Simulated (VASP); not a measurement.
# HgS (F-43m) in VASP: a series of runs

One crystal, HgS, is run at these levels: LDA, PBEsol; tasks: band structure.

All numbers are computed with VASP 6.6.1; they aren't measurements. Logs are shortened: lines on timing, memory, paths and dates and some standing lists are left out, and cuts for length are marked.

## Step 1: The structure

Symmetry: F-43m, No. 216, cubic system. The conventional cell has a = 5.852 Å, b = 5.852 Å, c = 5.852 Å, α = 90.00°, β = 90.00°, γ = 90.00°. Hg (site symmetry -43m) has 4 S at 2.53 Å as nearest neighbours. S (site symmetry -43m) has 4 Hg at 2.53 Å as nearest neighbours.

Measurements of this composition are mostly on another form, of space group No. 152.

## Step 2: Band structure, LDA

Input file POSCAR:

```
HgS
1.0
    0.0000000000      2.9258500000      2.9258500000
    2.9258500000      0.0000000000      2.9258500000
    2.9258500000      2.9258500000      0.0000000000
Hg S
1 1
Direct
    0.0000000000      0.0000000000      0.0000000000
    0.7500000000      0.7500000000      0.7500000000
```

Input file INCAR.step1:

```
ALGO     = Normal         # electronic algorithm
EDIFF    = 1E-6           # SCF threshold, eV
ENCUT    = 520            # plane-wave cutoff, eV
ISIF     = 2              # what is computed and relaxed
ISMEAR   = -1             # smearing method
LASPH    = T              # aspherical terms in the spheres
LCHARG   = T              # write CHGCAR
LREAL    = F              # projectors in reciprocal space
LWAVE    = F              # write WAVECAR
NBANDS   = 16             # bands
NELM     = 60             # most SCF steps
PREC     = Accurate       # precision mode
SIGMA    = 0.05           # smearing width, eV
```

Input file KPOINTS.step1:

```
k-points
0
Gamma
  8 8 8
```

Input file INCAR.step2:

```
ALGO     = Normal         # electronic algorithm
EDIFF    = 1E-6           # SCF threshold, eV
ENCUT    = 520            # plane-wave cutoff, eV
ICHARG   = 11             # starting density
ISIF     = 2              # what is computed and relaxed
ISMEAR   = 0              # smearing method
LASPH    = T              # aspherical terms in the spheres
LCHARG   = F              # write CHGCAR
LREAL    = F              # projectors in reciprocal space
LWAVE    = F              # write WAVECAR
NBANDS   = 16             # bands
NELM     = 60             # most SCF steps
PREC     = Accurate       # precision mode
SIGMA    = 0.05           # smearing width, eV
```

Input file KPOINTS.step2:

```
path GXWKGLUWLK,UX
15
line-mode
reciprocal
 0.0000000000  0.0000000000  0.0000000000  G
 0.5000000000  0.0000000000  0.5000000000  X

 0.5000000000  0.0000000000  0.5000000000  X
 0.5000000000  0.2500000000  0.7500000000  W

 0.5000000000  0.2500000000  0.7500000000  W
 0.3750000000  0.3750000000  0.7500000000  K

 0.3750000000  0.3750000000  0.7500000000  K
 0.0000000000  0.0000000000  0.0000000000  G

 0.0000000000  0.0000000000  0.0000000000  G
 0.5000000000  0.5000000000  0.5000000000  L

 0.5000000000  0.5000000000  0.5000000000  L
 0.6250000000  0.2500000000  0.6250000000  U

 0.6250000000  0.2500000000  0.6250000000  U
 0.5000000000  0.2500000000  0.7500000000  W

 0.5000000000  0.2500000000  0.7500000000  W
 0.5000000000  0.5000000000  0.5000000000  L

 0.5000000000  0.5000000000  0.5000000000  L
 0.3750000000  0.3750000000  0.7500000000  K

 0.6250000000  0.2500000000  0.6250000000  U
 0.5000000000  0.0000000000  0.5000000000  X
```

Potentials or basis: VASP PAW LDA potentials, release 64 (Hg, S).

The run is started by

```console
$ cat potpaw_LDA.64/Hg/POTCAR potpaw_LDA.64/S/POTCAR > POTCAR
$ cp INCAR.step1 INCAR
$ cp KPOINTS.step1 KPOINTS
$ mpirun -np 1 vasp_std > vasp.out
$ cp INCAR.step2 INCAR
$ cp KPOINTS.step2 KPOINTS
$ mpirun -np 1 vasp_std > vasp.out
```

OUTCAR:

```text
EDIFF = 1E-6
   ENCUT = 520
   ICHARG = 11
   ISIF = 2
   ISMEAR = 0
   LASPH = T
   LREAL = F
   NELM = 60
   PREC = Accurate

 ion  position               nearest neighbor table
   1  0.000  0.000  0.000-   2 2.53   2 2.53   2 2.53   2 2.53
   2  0.750  0.750  0.750-   1 2.53   1 2.53   1 2.53   1 2.53

  LATTYP: Found a face centered cubic cell.
 ALAT       =     5.8517000000

  Lattice vectors:

 A1 = (   0.0000000000,   2.9258500000,   2.9258500000)
 A2 = (   2.9258500000,   0.0000000000,   2.9258500000)
 A3 = (   2.9258500000,   2.9258500000,   0.0000000000)

Analysis of symmetry for initial positions (statically):
=====================================================================
 Subroutine PRICEL returns:
 Original cell was already a primitive cell.

 Routine SETGRP: Setting up the symmetry group for a
 face centered cubic supercell.

 Subroutine GETGRP returns: Found 24 space group operations
 (whereof 24 operations were pure point group operations)
 out of a pool of 48 trial point group operations.

The static configuration has the point symmetry T_d .

Analysis of symmetry for dynamics (positions and initial velocities):
=====================================================================
 Subroutine PRICEL returns:
 Original cell was already a primitive cell.

 Routine SETGRP: Setting up the symmetry group for a
 face centered cubic supercell.

 Subroutine GETGRP returns: Found 24 space group operations
 (whereof 24 operations were pure point group operations)
 out of a pool of 48 trial point group operations.

The dynamic configuration has the point symmetry T_d .

 Subroutine INISYM returns: Found 24 space group operations
 (whereof 24 operations are pure point group operations),
 and found     1 'primitive' translations

----------------------------------------------------------------------------------------

                                     Primitive cell

  volume of cell :      50.0941

  direct lattice vectors                    reciprocal lattice vectors
     0.000000000  2.925850000  2.925850000    -0.170890510  0.170890510  0.170890510
     2.925850000  0.000000000  2.925850000     0.170890510 -0.170890510  0.170890510
     2.925850000  2.925850000  0.000000000     0.170890510  0.170890510 -0.170890510

  length of vectors
     4.137776751  4.137776751  4.137776751     0.295991047  0.295991047  0.295991047

  position of ions in fractional coordinates (direct lattice)
[... 73 lines left out ...]
   EDIFF  = 0.1E-05   stopping-criterion for ELM
   LREAL  =      F    real-space projection
   EDIFFG = 0.1E-04   stopping-criterion for IOM
   NSW    =      0    number of steps for IOM
   IBRION =     -1    ionic relax: 0-MD 1-quasi-New 2-CG
   NFREE  =      0    steps in history (QN), initial steepest desc. (CG)
   ISIF   =      2    stress and relaxation
   ISYM   =      2    0-nonsym 1-usesym 2-fastsym
   POTIM  = 0.5000    time-step for ionic-motion
   TEBEG  =    0.0;   TEEND  =   0.0 temperature during run
   PSTRESS=    0.0 pullay stress
   NELECT =      18.0000    total number of electrons
   NUPDOWN=      -1.0000    fix difference up-down
   EMIN   =  10.00;   EMAX   =-10.00  energy-range for DOS
   EFERMI =   0.00;   METHOD = LEGACY
   ISMEAR =     0;   SIGMA  =   0.05  broadening in eV -4-tet -1-fermi 0-gaus
   EFERMI_NEDOS =   21; number of points for ismear=-14 and -15
   IALGO  =     38    algorithm
   IMIX   =      4    mixing-type and parameters
     AMIX     =   0.40;   BMIX     =  1.00
     AMIX_MAG =   1.60;   BMIX_MAG =  1.00
  volume/ion in A,a.u.               =      25.05       169.03
  Fermi-wavevector in a.u.,A,eV,Ry     =   1.163868  2.199391 18.430288  1.354588
  Thomas-Fermi vector in A             =   2.300412
   LORBIT       =      0    0 simple, 1 ext, 2 COOP (PROOUT), +10 PAW based schemes
   GGA     = CA    functional components
   LHFCALC =     F    Hartree Fock is set to
   AEXX    =    0.0000 exact exchange contribution
   IVDW    =     0    specifies the selected vdW correction
   LEPSILON=     F    determine dielectric tensor
   LRPA    =     F    only Hartree local field effects (RPA)
 non-spin polarized calculation
 Gauss-broadening in eV      SIGMA  =   0.05
  energy-cutoff  :      520.00
  volume of cell :       50.09
 maximum number of plane-waves:      1369
 NGX is ok and might be reduce to    32

 number of electron      17.9999999 magnetization

 Free energy of the ion-electron system (eV)
  ---------------------------------------------------
  ext. energy  EPLUGINS =         0.00000000
  ---------------------------------------------------
  free energy    TOTEN  =        -6.27062882 eV

  energy without entropy =       -6.26870537  energy(sigma->0) =       -6.26966710

 E-fermi :   1.9781     XC(G=0):  -9.7130

 val. band max:        1.9552039853   @ k =   0.0000   0.0000   0.0000
 cond. band min:       2.0768132010   @ k =   0.0357   0.0357   0.0357
 fundamental gap:      0.1216092157
 Fermi energy:         1.9780943400

 k-point     1 :       0.0000    0.0000    0.0000
  band No.  band energies     occupation
      1     -11.3070      2.00000
      2      -5.2122      2.00000
      3      -5.2122      2.00000
      4      -5.2122      2.00000
      5      -4.2953      2.00000
      6      -4.2953      2.00000
[... 433 lines left out ...]
      3      -4.6797      2.00000
      4      -4.5410      2.00000
      5      -4.2139      2.00000
      6      -3.6496      2.00000
[... 8 lines left out ...]
     15      14.4004      0.00000
     16      14.7587      0.00000

 [... further k-points ...]

------------------------ aborting loop because EDIFF is reached ----------------------------------------

  FORCE on cell =-STRESS in cart. coord.  units (eV):
  Direction    XX          YY          ZZ          XY          YZ          ZX
  --------------------------------------------------------------------------------------
  -------------------------------------------------------------------------------------
  Total       -1.4750441     -1.4750441     -1.4750441      0.0000000      0.0000000      0.0000000
  in kB      -47.1769034    -47.1769034    -47.1769034      0.0000000      0.0000000      0.0000000
  external PRESSURE =     -47.1769034 kB  Pullay stress =       0.0000000 kB

 VOLUME and BASIS-vectors are now :
 -----------------------------------------------------------------------------
  energy-cutoff  :      520.00
  volume of cell :       50.09
      direct lattice vectors                 reciprocal lattice vectors
     0.000000000  2.925850000  2.925850000    -0.170890510  0.170890510  0.170890510
     2.925850000  0.000000000  2.925850000     0.170890510 -0.170890510  0.170890510
     2.925850000  2.925850000  0.000000000     0.170890510  0.170890510 -0.170890510

 POSITION                                       TOTAL-FORCE (eV/Angst)
 -----------------------------------------------------------------------------------
      0.00000      0.00000      0.00000        -0.000000     -0.000000      0.000000
      4.38877      4.38877      4.38877         0.000000      0.000000     -0.000000
 -----------------------------------------------------------------------------------
    total drift:                                0.000000      0.000000      0.000000

  FREE ENERGIE OF THE ION-ELECTRON SYSTEM (eV)
  ---------------------------------------------------
  free  energy   TOTEN  =        -6.2706288196 eV

  energy  without entropy=       -6.2687053718  energy(sigma->0) =       -6.26966710
```

OSZICAR.step1:

```text
N       E                     dE             d eps       ncg     rms          rms(c)
DAV:   1     0.110927969777E+03    0.11093E+03   -0.85669E+03   928   0.101E+03
DAV:   2    -0.234855795213E+01   -0.11328E+03   -0.10561E+03  1136   0.246E+02
DAV:   3    -0.637850544340E+01   -0.40299E+01   -0.40206E+01  1136   0.479E+01
DAV:   4    -0.640410485146E+01   -0.25599E-01   -0.25597E-01  1208   0.386E+00
DAV:   5    -0.640444876417E+01   -0.34391E-03   -0.34391E-03  1128   0.434E-01    0.105E+01
DAV:   6    -0.599779807378E+01    0.40665E+00   -0.67147E-01  1392   0.121E+01    0.804E+00
DAV:   7    -0.598143521193E+01    0.16363E-01   -0.13735E-01  1192   0.273E+00    0.342E+00
DAV:   8    -0.597655442892E+01    0.48808E-02   -0.16814E-02  1008   0.159E+00    0.213E-01
DAV:   9    -0.597619408180E+01    0.36035E-03   -0.14952E-03  1168   0.596E-01    0.608E-02
DAV:  10    -0.597619419336E+01   -0.11156E-06   -0.13701E-04  1088   0.101E-01    0.626E-02
DAV:  11    -0.597619232341E+01    0.18699E-05   -0.98177E-06  1216   0.304E-02    0.343E-02
DAV:  12    -0.597619216489E+01    0.15852E-06   -0.54308E-06  1056   0.288E-02
   1 F= -.59761922E+01 E0= -.59758873E+01  d E =-.609636E-03
```

It took 61 s on 1 thread of Intel Xeon Platinum 8259CL at 2.50GHz (Skylake/Cascade Lake), shared host; peak memory 0.23 GiB.

What came out:

| Quantity | Value |
| --- | --- |
| Band gap along the path | none (metal or under the smearing width) |

Levels at the corners of the path, in eV from the Fermi level:
| point | band 5 | band 6 | band 7 | band 8 | band 9 | band 10 | band 11 | band 12 | band 13 | band 14 |
| --- | --- | --- | --- | --- | --- | --- | --- | --- | --- | --- |
| Γ | -6.31 | -6.31 | -0.68 | -0.06 | -0.06 | -0.06 | 5.82 | 5.82 | 5.82 | 9.56 |
| X | -6.15 | -5.89 | -5.00 | -2.43 | -2.43 | 3.06 | 3.14 | 8.21 | 10.02 | 10.02 |
| X | -6.15 | -5.89 | -5.00 | -2.43 | -2.43 | 3.06 | 3.14 | 8.21 | 10.02 | 10.02 |
| W | -6.38 | -5.52 | -5.29 | -2.95 | -2.44 | 3.72 | 5.07 | 6.52 | 7.59 | 10.39 |
| W | -6.38 | -5.52 | -5.29 | -2.95 | -2.44 | 3.72 | 5.07 | 6.52 | 7.59 | 10.39 |
| K | -6.23 | -5.67 | -5.25 | -3.01 | -1.98 | 3.16 | 4.49 | 7.82 | 8.38 | 8.91 |
| K | -6.23 | -5.67 | -5.25 | -3.01 | -1.98 | 3.16 | 4.49 | 7.82 | 8.38 | 8.91 |
| Γ | -6.31 | -6.31 | -0.68 | -0.06 | -0.06 | -0.06 | 5.82 | 5.82 | 5.82 | 9.56 |
| Γ | -6.31 | -6.31 | -0.68 | -0.06 | -0.06 | -0.06 | 5.82 | 5.82 | 5.82 | 9.56 |
| L | -6.24 | -5.91 | -5.68 | -1.05 | -1.05 | 1.39 | 6.57 | 6.57 | 6.65 | 9.83 |
| L | -6.24 | -5.91 | -5.68 | -1.05 | -1.05 | 1.39 | 6.57 | 6.57 | 6.65 | 9.83 |
| U | -6.23 | -5.67 | -5.25 | -3.01 | -1.98 | 3.16 | 4.49 | 7.82 | 8.38 | 8.91 |
| U | -6.23 | -5.67 | -5.25 | -3.01 | -1.98 | 3.16 | 4.49 | 7.82 | 8.38 | 8.91 |
| W | -6.38 | -5.52 | -5.29 | -2.95 | -2.44 | 3.72 | 5.07 | 6.52 | 7.59 | 10.39 |
| W | -6.38 | -5.52 | -5.29 | -2.95 | -2.44 | 3.72 | 5.07 | 6.52 | 7.59 | 10.39 |
| L | -6.24 | -5.91 | -5.68 | -1.05 | -1.05 | 1.39 | 6.57 | 6.57 | 6.65 | 9.83 |
| L | -6.24 | -5.91 | -5.68 | -1.05 | -1.05 | 1.39 | 6.57 | 6.57 | 6.65 | 9.83 |
| K | -6.23 | -5.67 | -5.25 | -3.01 | -1.98 | 3.16 | 4.49 | 7.82 | 8.38 | 8.91 |
| U | -6.23 | -5.67 | -5.25 | -3.01 | -1.98 | 3.16 | 4.49 | 7.82 | 8.38 | 8.91 |
| X | -6.15 | -5.89 | -5.00 | -2.43 | -2.43 | 3.06 | 3.14 | 8.21 | 10.02 | 10.02 |

Caveat: the log is that of the step along the path at fixed density, whose energy, stress, charges and moments have no meaning; spin-orbit coupling is left out, which moves the levels of the heavy elements.

## Step 3: Band structure, LDA, spin-orbit coupling, no magnetisation

Input file INCAR:

```
ALGO = Fast
EDIFF = 1E-6
ENCUT = 520
GGA_COMPAT = False
ISIF = 2
ISMEAR = -1
LASPH = True
LCHARG = False
LNONCOLLINEAR = True
LORBIT = 11
LREAL = False
LSORBIT = True
LWAVE = False
MAGMOM = 0 0 0 0 0 0
NELM = 100
PREC = Accurate
SIGMA = 0.05
```

Input file KPOINTS:

```
k-points
0
Gamma
  6 6 6
```

POSCAR is that of step 2.

Input file KPOINTS_OPT:

```
path GXWKGLUWLK,UX
10
line-mode
reciprocal
 0.0000000000  0.0000000000  0.0000000000  G
 0.5000000000  0.0000000000  0.5000000000  X

 0.5000000000  0.0000000000  0.5000000000  X
 0.5000000000  0.2500000000  0.7500000000  W

 0.5000000000  0.2500000000  0.7500000000  W
 0.3750000000  0.3750000000  0.7500000000  K

 0.3750000000  0.3750000000  0.7500000000  K
 0.0000000000  0.0000000000  0.0000000000  G

 0.0000000000  0.0000000000  0.0000000000  G
 0.5000000000  0.5000000000  0.5000000000  L

 0.5000000000  0.5000000000  0.5000000000  L
 0.6250000000  0.2500000000  0.6250000000  U

 0.6250000000  0.2500000000  0.6250000000  U
 0.5000000000  0.2500000000  0.7500000000  W

 0.5000000000  0.2500000000  0.7500000000  W
 0.5000000000  0.5000000000  0.5000000000  L

 0.5000000000  0.5000000000  0.5000000000  L
 0.3750000000  0.3750000000  0.7500000000  K

 0.6250000000  0.2500000000  0.6250000000  U
 0.5000000000  0.0000000000  0.5000000000  X
```

Potentials or basis: VASP PAW LDA potentials, release 64 (Hg, S).

The run is started by

```console
$ cat potpaw_LDA.64/Hg/POTCAR potpaw_LDA.64/S/POTCAR > POTCAR
$ mpirun -np 1 vasp_ncl > vasp.out
```

It took 3.1 min on 1 thread of Intel Xeon Platinum 8259CL at 2.50GHz (Skylake/Cascade Lake), shared host; peak memory 0.29 GiB.

It converged, with:

```
Free energy                                           : -6.2642 eV
Pressure                                              : -1.2 GPa
Valence electrons inside the program's atomic spheres : Hg 10.53; S 3.64
```

## Step 4: Band structure, PBEsol

POSCAR is that of step 3.

Input file INCAR.step1:

```
PREC     = Accurate       # precision mode
ENCUT    = 520            # plane-wave cutoff, eV
EDIFF    = 1E-6           # SCF threshold, eV
ISMEAR   = -1             # smearing method
SIGMA    = 0.05           # smearing width, eV
LREAL    = F              # projectors in reciprocal space
LASPH    = T              # aspherical terms in the spheres
NELM     = 100            # most SCF steps
ALGO     = Normal         # electronic algorithm
ISIF     = 2              # what is computed and relaxed
LWAVE    = F              # write WAVECAR
LCHARG   = T              # write CHGCAR
GGA      = PS             # functional
NBANDS   = 16             # bands
```

Input file KPOINTS.step1:

```
Automatic mesh
0
Gamma
  8 8 8
```

Input file INCAR.step2:

```
PREC     = Accurate       # precision mode
ENCUT    = 520            # plane-wave cutoff, eV
EDIFF    = 1E-6           # SCF threshold, eV
ISMEAR   = 0              # smearing method
SIGMA    = 0.05           # smearing width, eV
LREAL    = F              # projectors in reciprocal space
LASPH    = T              # aspherical terms in the spheres
NELM     = 100            # most SCF steps
ALGO     = Normal         # electronic algorithm
ISIF     = 2              # what is computed and relaxed
LWAVE    = F              # write WAVECAR
LCHARG   = F              # write CHGCAR
GGA      = PS             # functional
NBANDS   = 16             # bands
ICHARG   = 11             # starting density
```

Changes to KPOINTS.step2 since step 2:

```diff
@@ -1,3 +1,3 @@
 path GXWKGLUWLK,UX
-15
+20
 line-mode
```

Potentials or basis: VASP PAW PBE potentials, release 64 (Hg, S).

The run is started by

```console
$ cat potpaw_PBE.64/Hg/POTCAR potpaw_PBE.64/S/POTCAR > POTCAR
$ cp INCAR.step1 INCAR
$ cp KPOINTS.step1 KPOINTS
$ mpirun -np 1 vasp_std > vasp.out
$ cp INCAR.step2 INCAR
$ cp KPOINTS.step2 KPOINTS
$ mpirun -np 1 vasp_std > vasp.out
```

Run time: 78 s. Hardware: 1 thread of Intel Xeon Platinum 8259CL at 2.50GHz (Skylake/Cascade Lake), shared host; peak memory 0.29 GiB.

The run converged. Its results:

* Band gap along the path: none (metal or under the smearing width)

Levels at the corners of the path, in eV from the Fermi level:
| point | band 7 | band 8 | band 9 | band 10 | band 11 | band 12 |
| --- | --- | --- | --- | --- | --- | --- |
| Γ | -0.61 | -0.06 | -0.06 | -0.06 | 5.87 | 5.87 |
| X | -4.98 | -2.43 | -2.43 | 3.10 | 3.22 | 8.34 |
| X | -4.98 | -2.43 | -2.43 | 3.10 | 3.22 | 8.34 |
| W | -5.27 | -2.94 | -2.43 | 3.74 | 5.14 | 6.60 |
| W | -5.27 | -2.94 | -2.43 | 3.74 | 5.14 | 6.60 |
| K | -5.22 | -2.99 | -1.97 | 3.21 | 4.56 | 7.94 |
| K | -5.22 | -2.99 | -1.97 | 3.21 | 4.56 | 7.94 |
| Γ | -0.61 | -0.06 | -0.06 | -0.06 | 5.87 | 5.87 |
| Γ | -0.61 | -0.06 | -0.06 | -0.06 | 5.87 | 5.87 |
| L | -5.66 | -1.05 | -1.05 | 1.45 | 6.62 | 6.62 |
| L | -5.66 | -1.05 | -1.05 | 1.45 | 6.62 | 6.62 |
| U | -5.22 | -2.99 | -1.97 | 3.21 | 4.56 | 7.94 |
| U | -5.22 | -2.99 | -1.97 | 3.21 | 4.56 | 7.94 |
| W | -5.27 | -2.94 | -2.43 | 3.74 | 5.14 | 6.60 |
| W | -5.27 | -2.94 | -2.43 | 3.74 | 5.14 | 6.60 |
| L | -5.66 | -1.05 | -1.05 | 1.45 | 6.62 | 6.62 |
| L | -5.66 | -1.05 | -1.05 | 1.45 | 6.62 | 6.62 |
| K | -5.22 | -2.99 | -1.97 | 3.21 | 4.56 | 7.94 |
| U | -5.22 | -2.99 | -1.97 | 3.21 | 4.56 | 7.94 |
| X | -4.98 | -2.43 | -2.43 | 3.10 | 3.22 | 8.34 |

Caveat: the log is that of the step along the path at fixed density, whose energy, stress, charges and moments have no meaning; the PAW data sets were made with another functional, which shifts forces and pressure a little; spin-orbit coupling is left out, which moves the levels of the heavy elements.

## Step 5: The reference run

An earlier run on the cell as given: functional PBEsol; potentials or basis VASP PAW PBE potentials, release 64 (Hg, S); cutoff 520 eV; k mesh 8 × 8 × 8; occupations fermi-dirac, width 0.05 eV; no spin polarisation.

- Pressure: 1.2 GPa
- Band gap on the k mesh: none (metal or under the smearing width)

## Step 6: Overview

```csv
task,level,potentials or basis,spin,k mesh,ladder,pressure (GPa)
band structure,LDA,"VASP PAW LDA potentials, release 64 (Hg, S)",off,8 × 8 × 8,-,-
band structure,LDA,"VASP PAW LDA potentials, release 64 (Hg, S)","SOC, no magnetisation",6 × 6 × 6,-,-1.2
band structure,PBEsol,"VASP PAW PBE potentials, release 64 (Hg, S)",off,8 × 8 × 8,-,-
single point,PBEsol,"VASP PAW PBE potentials, release 64 (Hg, S)",off,8 × 8 × 8,free,1.2
```

Alike in all rows: cell as given; cutoff (eV) 520; smearing fermi-dirac 0.05 eV.

Caveats: spin-orbit coupling is left out, which moves the levels of the heavy elements (some runs); the PAW data sets were made with another functional, which shifts forces and pressure a little (some runs).

Absolute energies hang on the potentials; compare differences alone.
